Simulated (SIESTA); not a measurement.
**BiO under changes of volume**

One of the cells (21.630 Å³/atom); the others are scaled copies at fixed shape and fractional positions:

```
CELL_PARAMETERS angstrom
1.99990 1.15464 3.12233
-1.99990 1.15464 3.12233
0.00000 -2.30928 3.12233
ATOMIC_POSITIONS crystal
Bi 0.00727 0.00727 0.00727
O 0.26773 0.26773 0.26773
```

The cell comes from a database or a generator and needn't be the stable form of this composition.

```yaml
Program: SIESTA 5.4.2
Functional: LDA
Potentials_or_basis: PseudoDojo 0.4 standard (LDA files)
Basis: DZP (energy shift 0.003 Ry; two zetas on semicore shells)
Grid_cutoff: 800 Ry
Energy_shift: 0.003 Ry
k_mesh: 8 × 8 × 8
Occupations: fermi-dirac, width 0.05 eV
Spin: no spin polarisation
```

```tsv
volume (Å³/atom)	energy over the lowest point (meV/atom)	pressure (GPa)	largest force (eV/Å)
20.332	?	?	?
20.765	0.00	0.7	0.037
21.197	0.74	-1.2	0.048
21.630	6.24	-2.8	0.056
22.063	15.96	-4.3	0.064
22.495	29.46	-5.6	0.071
22.928	46.35	-6.8	0.078
```

Question: What does the run at 20.332 Å³/atom give?

Answer: Energy over the lowest point 4.60 meV/atom; pressure 2.8 GPa; largest force 0.028 eV/Å.

Worked out: A Birch-Murnaghan fit of order 3 (a polynomial in V^(-2/3)) to the other rows has its minimum at 20.91 Å³/atom with B0 = V·E''(V) = 91 GPa and B' = 4.5 at fixed shape and positions, which overstates the stiffness. It gives 4.57 meV/atom at 20.332 Å³/atom, against the run's 4.60, and -dE/dV = 2.8 GPa, against 2.8.

Energies are extrapolated to zero smearing.

Caveats: the basis of atomic orbitals isn't converged, which shifts pressures, moduli and gaps; an odd number of electrons without spin polarisation forces a metal; a magnetic or distorted state may lie lower.

Time and hardware: 7 timed runs behind this (LDA single point; inputs of 2 atoms) needed 33 to 39 s of wall time each (median 36 s), on one thread of Arm Neoverse V1. Launch command of the longest: `siesta < BiO.fdf > BiO.out 2>&1`. The hosts were shared, so the times are rough.
